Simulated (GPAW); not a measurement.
The system is PtSe2 (Sudovikovite).

```
Pt Se
1.0
     3.72400    0.00000    0.00000
    -1.86200    3.22508    0.00000
     0.00000    0.00000    5.06200
Pt Se
1 2
Direct
  0.00000 0.00000 0.00000
  0.66667 0.33333 0.75000
  0.33333 0.66667 0.25000
```

```yaml
Program: GPAW 26.7.0
Task: relaxation of cell and atoms
Functional: rSCAN
Dispersion: D4
Potentials_or_basis: GPAW PAW data sets (gpaw-data 1.2.1)
Cutoff: 600 eV
Basis: pw
k_mesh: 6 × 6 × 4
Occupations: fermi-dirac, width 0.05 eV
Spin: no spin polarisation
```

At the start: pressure 3.5 GPa; volume 20.27 Å³/atom.

Q: Where does the relaxation end?

A: Over 4 steps the energy falls by 5.9 meV/atom and the volume is 20.64 Å³/atom (+1.8 %); space group P-3m1 (No. 164, to 0.05 Å).

Step by step:
```csv
step,energy change (eV),largest force (eV/Å),pressure (GPa),volume (Å³)
1,0.0000,0.3937,3.48,60.80
2,-0.0103,0.2439,2.24,61.18
3,-0.0175,0.0080,0.17,61.87
4,-0.0176,0.0182,0.08,61.91
```

Final structure:
```
Pt Se
1.0
     3.74632    0.00000    0.00000
    -1.87316    3.24441    0.00000
     0.00000    0.00000    5.09388
Pt Se
1 2
Direct
  0.00000 0.00000 0.00000
  0.66667 0.33333 0.74694
  0.33333 0.66667 0.25306
```

Caveat: the real-space grid changes only in steps as the cell moves; the PAW data sets were made with another functional, which shifts forces and pressure a little; pairwise dispersion overbinds metals, which lowers pressure and volume.

The rSCAN+D4 cell relaxation behind this (3 atoms in its input) took 4.7 min on one thread of AMD EPYC 7B13 (Zen 3). The host was shared, so the time is rough.
